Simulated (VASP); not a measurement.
# Te2Pd (Merenskyite): electron localisation function with PBEsol

Crystal: Te2Pd (Merenskyite).

```xyz
3
Lattice="4.0365 0.0000 0.0000 -2.0183 3.4957 0.0000 0.0000 0.0000 5.1262" Properties=species:S:1:pos:R:3 pbc="T T T"
Te    2.0183    1.1652    3.8446
Te    0.0000    2.3305    1.2815
Pd    0.0000    0.0000    0.0000
```

```yaml
Program: VASP 6.6.1
Task: electron localisation function
Functional: PBEsol
Potentials_or_basis: VASP PAW PBE potentials, release 64 (Te, Pd)
Cutoff: 520 eV
k_mesh: 8 × 8 × 5
Occupations: gaussian, width 0.02 eV
Spin: no spin polarisation
Further_INCAR_settings: ALGO = Fast; EDIFF = 1e-06
```

| Property | Result |
| --- | --- |
| Pressure | 2.4 GPa |
| Largest force | 0.719 eV/Å |
| Band gap on the k mesh | none (metal or under the smearing width) |

Forces on the atoms (eV/Å):
```
Te   0.000  0.000 -0.719
Te   0.000  0.000  0.719
Pd   0.000  0.000  0.000
```

Stress tensor (GPa, compression positive):
```
2.62 0.00 0.00
0.00 2.62 0.00
0.00 0.00 2.04
```

Levels at points of the mesh, in eV from the Fermi level:
```tsv
k point	band 9	band 10	band 11	band 12	band 13	band 14
(0.00, 0.00, 0.00)	-0.23	-0.23	0.83	0.83	1.73	2.90
(0.50, 0.00, 0.00)	-3.29	-3.03	-2.53	0.11	2.36	3.64
```

Wall time 26 s on 1 thread of Intel(R) Xeon(R) 6975P-C (Granite Rapids) (shared host), peak memory 0.2 GiB.

Caveat: the PAW data sets were made with another functional, which shifts forces and pressure a little; the cell's inner coordinates are idealised or old, which leaves forces on the atoms. Spin-orbit coupling is left out, which matters for the levels of Te.
